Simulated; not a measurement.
**GaMo4S8: a short molecular-dynamics run**

A trajectory of GaMo4S8, a database structure with 13 atoms that was not relaxed first: 20 steps of 3 fs at constant energy, with velocities drawn for 100 K.

Program: an electronic-structure code. Level of theory: DFT PBE, plane waves, PAW, scalar-relativistic, no spin polarisation. These are calculated values, not measurements.

## Step 1: The structure to begin with

The cell holds 13 atoms (GaMo4S8): a = 6.833 Å, b = 6.833 Å, c = 6.833 Å, α = 60.00°, β = 60.00°, γ = 60.00°.

Structure file:

```
CELL_PARAMETERS angstrom
0.00000 4.83156 4.83156
4.83156 0.00000 4.83156
4.83156 4.83156 0.00000
ATOMIC_POSITIONS crystal
Mo 0.39740 0.39740 0.39740
Mo 0.80780 0.39740 0.39740
Mo 0.39740 0.39740 0.80780
Mo 0.39740 0.80780 0.39740
S 0.63430 0.63430 0.63430
S 0.09710 0.63430 0.63430
S 0.63430 0.63430 0.09710
S 0.63430 0.09710 0.63430
S 0.13500 0.13500 0.13500
S 0.59500 0.13500 0.13500
S 0.13500 0.13500 0.59500
S 0.13500 0.59500 0.13500
Ga 0.00000 0.00000 0.00000
```

## Step 2: The run

File input.yaml:

```yaml
crystal:
  lattice:
    - [0.0, 4.831563, 4.831563]
    - [4.831563, 0.0, 4.831563]
    - [4.831563, 4.831563, 0.0]
  atoms:
    - { symbol: Mo, position: [0.3974, 0.3974, 0.3974] }
    - { symbol: Mo, position: [0.8078, 0.3974, 0.3974] }
    - { symbol: Mo, position: [0.3974, 0.3974, 0.8078] }
    - { symbol: Mo, position: [0.3974, 0.8078, 0.3974] }
    - { symbol: S, position: [0.6343, 0.6343, 0.6343] }
    - { symbol: S, position: [0.0971, 0.6343, 0.6343] }
    - { symbol: S, position: [0.6343, 0.6343, 0.0971] }
    - { symbol: S, position: [0.6343, 0.0971, 0.6343] }
    - { symbol: S, position: [0.135, 0.135, 0.135] }
    - { symbol: S, position: [0.595, 0.135, 0.135] }
    - { symbol: S, position: [0.135, 0.135, 0.595] }
    - { symbol: S, position: [0.135, 0.595, 0.135] }
    - { symbol: Ga, position: [0.0, 0.0, 0.0] }
kpoints:
  mp_grid: { grid: [3, 3, 3] }
magnetization:
  spin_polarized: false
scf:
  occupations: { method: gaussian, width: 0.1 }
hamiltonian:
  pseudopotentials: { kind: paw }
  xc: pbe
basis:
  ecutwfc: 420
md:
  timestep: 3.0
  n_steps: 20
  ensemble: nve
  temperature: 100.0
  initial_velocities: maxwell_boltzmann
  seed: 103566
```

On the command line:

```bash
$ dft run input.yaml --threads 2 --pin off --max-ram 2560MiB --backend cpu --events-out ev --progress --plain --runs-dir out
```

The program printed (excerpt; [...] marks lines left out):

```text
Warning: md: disabling space-group detection — thermal motion breaks the input geometry's symmetry, so no spatial operation reduces the k-mesh or symmetrises the density; time reversal is kept, so that k and −k are solved as one point where they differ and the mesh holds both, and exact [...]
Warning: RAYON_NUM_THREADS=2 ignored (pool sized by the plan → 2); use --threads N
[...]
Pseudopotentials: kind: paw
Pseudopotential: Mo, paw, valence charge 14, recommended cutoff 420 eV (normal), Mo.paw
Pseudopotential: S, paw, valence charge 6, recommended cutoff 420 eV (normal), S.paw
Pseudopotential: Ga, paw, valence charge 13, recommended cutoff 420 eV (normal), Ga.paw
Functional definition: PBE
[...]
Crystal: 13 atoms, lattice volume = 225.576 Å³
Basis set: ecut = 420 eV, 4477 PW (Γ), exchange–correlation on 96×96×96 points (8 copies of the dense FFT grid, shifted against one another)
Bands: 72, of which v1, the nominal top of the filled ones, is band 59 counted from 1 (58 counted from 0)
Symmetry: 1 space group operations
k-points: 14 of 27 (time reversal used)
[...]
SCF iter   1: F=—  HF=-30833.675910 eV  |F-HF|=—  |Δ(HF+E_count)|=         —  Δρ=4.05e-3  dr2=8.58e-3  ethr=1.77e-3  ⟨swp⟩=5.4  Hψ=3709  notcnv=0
[...]
md step     0: t =     0.00 fs  T =   100.0 K  F+E_penalty+E_count = -30833.68775185 eV  E_kin = 0.155112 eV  conserved = -30833.53263985 eV  (8 SCF iters)
[...]
md step     5: t =    15.00 fs  T =    66.3 K  F+E_penalty+E_count = -30833.63513776 eV  E_kin = 0.102892 eV  conserved = -30833.53224617 eV  (3 SCF iters)
[...]
md step     6: t =    18.00 fs  T =    57.0 K  F+E_penalty+E_count = -30833.62064882 eV  E_kin = 0.088477 eV  conserved = -30833.53217213 eV  (3 SCF iters)
SCF iter   1: F=—  HF=-30833.608009 eV  |F-HF|=—  |Δ(HF+E_count)|=         —  Δρ=1.79e-5  dr2=5.73e-7  ethr=6.23e-9  ⟨swp⟩=2.0  Hψ=2042  notcnv=0  defer=45
```

## Step 3: The log goes on

Output, continued (excerpt; [...] marks lines left out):

```text
[...]
SCF iter   2: F=—  HF=-30833.608009 eV  |F-HF|=—  |Δ(HF+E_count)|=   9.84e-8  Δρ=4.99e-6  dr2=7.39e-8  ethr=4.90e-10  ⟨swp⟩=2.0  Hψ=1764  notcnv=0  defer=45
[...]
md step     7: t =    21.00 fs  T =    48.9 K  F+E_penalty+E_count = -30833.60800893 eV  E_kin = 0.075887 eV  conserved = -30833.53212241 eV  (3 SCF iters)
[...]
md step    10: t =    30.00 fs  T =    35.7 K  F+E_penalty+E_count = -30833.58747442 eV  E_kin = 0.055384 eV  conserved = -30833.53209018 eV  (7 SCF iters)
[...]
md step    13: t =    39.00 fs  T =    39.9 K  F+E_penalty+E_count = -30833.59404927 eV  E_kin = 0.061854 eV  conserved = -30833.53219490 eV  (3 SCF iters)
[...]
md step    16: t =    48.00 fs  T =    51.7 K  F+E_penalty+E_count = -30833.61263011 eV  E_kin = 0.080229 eV  conserved = -30833.53240135 eV  (3 SCF iters)
[...]
md step    20: t =    60.00 fs  T =    52.0 K  F+E_penalty+E_count = -30833.61313570 eV  E_kin = 0.080717 eV  conserved = -30833.53241841 eV  (7 SCF iters)
SCF converged after 7 iterations
Free energy (F): -30833.613136 eV
[...]
E sigma→0 (E₀):  -30833.586218 eV
Entropy (-TS):   -0.053836 eV (-4.141 meV/atom)
Fermi energy:    11.226354 eV
[...]
--- Forces (eV/Å), atoms counted from 1 ---
  atom   1  Mo     0.35090334    -0.48887450    -0.13760335
  atom   2  Mo     0.54090179    -0.06015964     0.51516489
  atom   3  Mo    -0.14668221     0.14130833    -0.37899827
  atom   4  Mo    -0.26019451     0.33660355     0.02312732
  atom   5  S     -0.33754018    -0.03704429    -0.25291612
  atom   6  S      0.28540608    -0.19679669    -0.13192345
  atom   7  S     -0.40827341    -0.29633509     0.23097887
  atom   8  S     -0.07175663     0.41170995     0.03161755
[...]
--- MD trajectory: 20 steps, t = 0.0 → 60.0 fs ---
  final state: T = 52.0 K   F+E_penalty+E_count = -30833.61313570 eV   E_kin = 0.080717 eV
  conserved energy: peak-to-peak 5.546e-4 eV (4.266e-5 eV/atom) over 60.0 fs
```

Run time: 4.8 min. Hardware: 2 threads of Arm Neoverse N1, shared host; peak memory 0.7 GiB.

## Step 4: Frames and traces

One step in 2; energies are changes from step 0; msd is the mean square displacement from the start, the centre of mass held:

| time (fs) | T (K) | potential energy change (meV/atom) | total energy change (meV/atom) | msd S (Å²) | msd Mo (Å²) | msd Ga (Å²) |
| --- | --- | --- | --- | --- | --- | --- |
| 0.0 | 100 | 0.0 | 0.00 | 0.000 | 0.000 | 0.000 |
| 6.0 | 93 | 0.9 | 0.01 | 0.000 | 0.000 | 0.000 |
| 12.0 | 76 | 2.9 | 0.02 | 0.001 | 0.000 | 0.000 |
| 18.0 | 57 | 5.2 | 0.04 | 0.002 | 0.001 | 0.000 |
| 24.0 | 42 | 6.9 | 0.04 | 0.003 | 0.001 | 0.001 |
| 30.0 | 36 | 7.7 | 0.04 | 0.003 | 0.002 | 0.001 |
| 36.0 | 37 | 7.6 | 0.04 | 0.004 | 0.002 | 0.001 |
| 42.0 | 44 | 6.7 | 0.03 | 0.003 | 0.002 | 0.001 |
| 48.0 | 52 | 5.8 | 0.02 | 0.003 | 0.002 | 0.001 |
| 54.0 | 55 | 5.3 | 0.01 | 0.002 | 0.003 | 0.002 |
| 60.0 | 52 | 5.7 | 0.02 | 0.002 | 0.003 | 0.002 |

time (fs), T (K) and a bar:
```
      0.0        100 ##############################
      3.0         98 #############################
      6.0         93 ###########################
      9.0         85 #######################
     12.0         76 ###################
     15.0         66 ##############
     18.0         57 ##########
     21.0         49 ######
     24.0         42 ###
     27.0         38 #
     30.0         36 
     33.0         35 
     36.0         37 #
     39.0         40 ##
     42.0         44 ####
     45.0         48 ######
     48.0         52 ########
     51.0         54 #########
     54.0         55 #########
     57.0         55 #########
     60.0         52 ########
```

Pair distribution over the second half of the run:

| r (Å) | g Mo–S |
| --- | --- |
| 0.68 | 0.00 |
| 0.84 | 0.00 |
| 1.00 | 0.00 |
| 1.16 | 0.00 |
| 1.32 | 0.00 |
| 1.48 | 0.00 |
| 1.64 | 0.00 |
| 1.80 | 0.00 |
| 1.96 | 0.00 |
| 2.12 | 0.00 |
| 2.28 | 3.76 |
| 2.44 | 5.45 |
| 2.60 | 4.77 |

First peaks of g(r) (not always the tallest), and, where a minimum follows, the mean number of second-named atoms round a first-named one up to the next minimum:

| pair | peak (Å) | height | minimum (Å) | neighbours |
| --- | --- | --- | --- | --- |
| Mo–S | 2.36 | 7.4 | - | - |

## Step 5: Frames from the trajectory

Positions (Å) and forces (eV/Å):

```xyz
13
Lattice="0.000 4.832 4.832 4.832 0.000 4.832 4.832 4.832 0.000" Properties=species:S:1:pos:R:3:forces:R:3 pbc="T T T" time_fs=6.0 T=93 dE=0.0111
Mo    3.835    3.837    3.842   -0.114    0.083   -0.095
Mo    3.846    5.826    5.811   -0.497    0.083    0.270
Mo    5.824    5.825    3.849    0.171    0.053   -0.254
Mo    5.830    3.843    5.817    0.008   -0.378    0.277
S     6.117    6.127    6.138    0.476    0.313    0.275
S     6.128    3.527    3.530    0.168   -0.122   -0.184
S     3.534    3.539    6.139   -0.107   -0.177    0.089
S     3.543    6.153    3.526   -0.269   -0.086   -0.183
S     1.294    1.295    1.313    0.245    0.249    0.083
S     1.301    3.527    3.540    0.244   -0.192   -0.334
S     3.532    3.516    1.311   -0.183   -0.032    0.079
S     3.514    1.306    3.525    0.000    0.089   -0.101
Ga    0.000   -0.007   -0.004   -0.143    0.115    0.078
13
Lattice="0.000 4.832 4.832 4.832 0.000 4.832 4.832 4.832 0.000" Properties=species:S:1:pos:R:3:forces:R:3 pbc="T T T" time_fs=15.0 T=66 dE=0.0526
Mo    3.826    3.834    3.844    0.003    0.338   -0.007
Mo    3.852    5.832    5.794   -0.795   -0.025    0.403
Mo    5.827    5.827    3.860    0.141   -0.098   -0.293
Mo    5.840    3.844    5.809   -0.183   -0.533    0.381
S     6.109    6.129    6.157    0.604    0.249    0.179
S     6.130    3.515    3.521   -0.010    0.101   -0.021
S     3.532    3.543    6.154    0.111   -0.029   -0.172
S     3.552    6.186    3.511   -0.227   -0.524   -0.029
S     1.284    1.285    1.326    0.300    0.305   -0.068
S     1.301    3.523    3.553    0.294   -0.181   -0.489
S     3.536    3.500    1.323   -0.185    0.161   -0.056
S     3.495    1.309    3.521    0.234   -0.017   -0.008
Ga   -0.002   -0.015   -0.009   -0.288    0.252    0.180
13
Lattice="0.000 4.832 4.832 4.832 0.000 4.832 4.832 4.832 0.000" Properties=species:S:1:pos:R:3:forces:R:3 pbc="T T T" time_fs=24.0 T=42 dE=0.0897
Mo    3.817    3.833    3.846    0.171    0.440    0.038
Mo    3.851    5.837    5.781   -0.697   -0.084    0.512
Mo    5.830    5.830    3.868    0.060   -0.211   -0.194
Mo    5.849    3.841    5.804   -0.287   -0.422    0.396
S     6.115    6.136    6.180    0.405    0.001   -0.081
S     6.131    3.506    3.512   -0.179    0.287    0.154
S     3.533    3.547    6.165    0.238    0.082   -0.358
S     3.556    6.207    3.496   -0.137   -0.786    0.130
S     1.281    1.283    1.338    0.256    0.248   -0.238
S     1.308    3.515    3.555    0.196   -0.069   -0.461
S     3.535    3.487    1.334   -0.147    0.313   -0.182
S     3.482    1.313    3.516    0.406   -0.098    0.066
Ga   -0.007   -0.021   -0.012   -0.285    0.299    0.220
13
Lattice="0.000 4.832 4.832 4.832 0.000 4.832 4.832 4.832 0.000" Properties=species:S:1:pos:R:3:forces:R:3 pbc="T T T" time_fs=30.0 T=36 dE=0.1003
Mo    3.812    3.835    3.847    0.284    0.421    0.031
Mo    3.847    5.840    5.775   -0.458   -0.082    0.581
Mo    5.833    5.830    3.873    0.005   -0.240   -0.104
Mo    5.853    3.837    5.803   -0.303   -0.250    0.377
S     6.125    6.142    6.195    0.160   -0.191   -0.288
S     6.130    3.503    3.508   -0.237    0.350    0.228
S     3.537    3.550    6.168    0.234    0.095   -0.391
S     3.556    6.210    3.487   -0.082   -0.828    0.199
S     1.282    1.284    1.343    0.191    0.166   -0.329
S     1.315    3.508    3.549    0.062    0.039   -0.354
S     3.532    3.482    1.338   -0.108    0.366   -0.242
S     3.479    1.314    3.514    0.455   -0.122    0.090
Ga   -0.012   -0.023   -0.013   -0.201    0.278    0.203
13
Lattice="0.000 4.832 4.832 4.832 0.000 4.832 4.832 4.832 0.000" Properties=species:S:1:pos:R:3:forces:R:3 pbc="T T T" time_fs=36.0 T=37 dE=0.0984
Mo    3.808    3.837    3.849    0.378    0.336   -0.003
Mo    3.842    5.843    5.770   -0.163   -0.056    0.640
Mo    5.836    5.830    3.878   -0.038   -0.224   -0.040
Mo    5.857    3.832    5.803   -0.291   -0.051    0.343
S     6.136    6.146    6.206   -0.092   -0.340   -0.462
S     6.126    3.504    3.506   -0.232    0.346    0.244
S     3.543    3.555    6.167    0.155    0.050   -0.343
S     3.555    6.205    3.480   -0.047   -0.755    0.224
S     1.286    1.288    1.345    0.113    0.068   -0.378
S     1.323    3.502    3.540   -0.093    0.144   -0.203
S     3.529    3.482    1.340   -0.061    0.371   -0.271
S     3.480    1.313    3.513    0.440   -0.117    0.088
Ga   -0.018   -0.024   -0.013   -0.071    0.228    0.161
13
Lattice="0.000 4.832 4.832 4.832 0.000 4.832 4.832 4.832 0.000" Properties=species:S:1:pos:R:3:forces:R:3 pbc="T T T" time_fs=45.0 T=48 dE=0.0810
Mo    3.805    3.844    3.851    0.453    0.092   -0.078
Mo    3.833    5.847    5.768    0.250   -0.007    0.682
Mo    5.840    5.827    3.884   -0.078   -0.120   -0.048
Mo    5.860    3.824    5.806   -0.250    0.209    0.258
S     6.151    6.144    6.214   -0.360   -0.402   -0.574
S     6.116    3.512    3.507   -0.103    0.214    0.154
S     3.554    3.562    6.158   -0.064   -0.096   -0.146
S     3.553    6.182    3.475   -0.037   -0.436    0.179
S     1.293    1.295    1.339    0.006   -0.072   -0.350
S     1.332    3.496    3.522   -0.291    0.244    0.050
S     3.522    3.488    1.338    0.011    0.289   -0.244
S     3.491    1.311    3.512    0.302   -0.052    0.041
Ga   -0.027   -0.023   -0.011    0.161    0.135    0.073
13
Lattice="0.000 4.832 4.832 4.832 0.000 4.832 4.832 4.832 0.000" Properties=species:S:1:pos:R:3:forces:R:3 pbc="T T T" time_fs=54.0 T=55 dE=0.0694
Mo    3.805    3.851    3.853    0.424   -0.254   -0.134
Mo    3.826    5.851    5.771    0.499   -0.006    0.625
Mo    5.843    5.824    3.890   -0.111    0.040   -0.205
Mo    5.861    3.818    5.810   -0.234    0.342    0.130
S     6.157    6.133    6.208   -0.417   -0.241   -0.452
S     6.103    3.525    3.513    0.126   -0.027   -0.020
S     3.565    3.567    6.146   -0.304   -0.247    0.103
S     3.551    6.149    3.473   -0.060    0.062    0.083
S     1.300    1.299    1.326   -0.057   -0.156   -0.202
S     1.335    3.496    3.506   -0.375    0.246    0.266
S     3.516    3.502    1.330    0.066    0.124   -0.137
S     3.509    1.307    3.513    0.069    0.060   -0.039
Ga   -0.035   -0.020   -0.009    0.374    0.056   -0.017
13
Lattice="0.000 4.832 4.832 4.832 0.000 4.832 4.832 4.832 0.000" Properties=species:S:1:pos:R:3:forces:R:3 pbc="T T T" time_fs=60.0 T=52 dE=0.0746
Mo    3.807    3.855    3.853    0.351   -0.489   -0.138
Mo    3.824    5.854    5.776    0.541   -0.060    0.515
Mo    5.845    5.823    3.893   -0.147    0.141   -0.379
Mo    5.861    3.816    5.814   -0.260    0.337    0.023
S     6.156    6.122    6.198   -0.338   -0.037   -0.253
S     6.096    3.534    3.516    0.285   -0.197   -0.132
S     3.568    3.567    6.140   -0.408   -0.296    0.231
S     3.548    6.127    3.474   -0.072    0.412    0.032
S     1.305    1.301    1.314   -0.066   -0.162   -0.059
S     1.332    3.499    3.499   -0.349    0.195    0.358
S     3.512    3.513    1.322    0.083   -0.006   -0.037
S     3.522    1.305    3.513   -0.098    0.139   -0.090
Ga   -0.038   -0.018   -0.007    0.476    0.024   -0.072
```

## Step 6: Results

| quantity | value |
| --- | --- |
| length | 20 steps of 3 fs |
| temperature, first and last step | 100 and 52 K |
| temperature, second half | mean 46 K, from 35 to 55 K |
| potential energy, second half | +6 meV/atom from the start |
| largest change of the total energy | 0.04 meV/atom |
| mean square displacement, second half | S 0.003, Mo 0.002, Ga 0.001 Å² |

In words: The temperature starts at 100 K and averages 46 K in the second half, where it ranges from 35 to 55 K. The total energy strays from its start by at most 0.04 meV/atom, 0.6 % of the mean kinetic energy, which is good for a step of 3 fs. The farthest move is 0.10 Å, against a mean nearest distance of 2.3 Å at the start: no atom has changed site so far. Averages from a run of 60 fs with 13 atoms are rough.
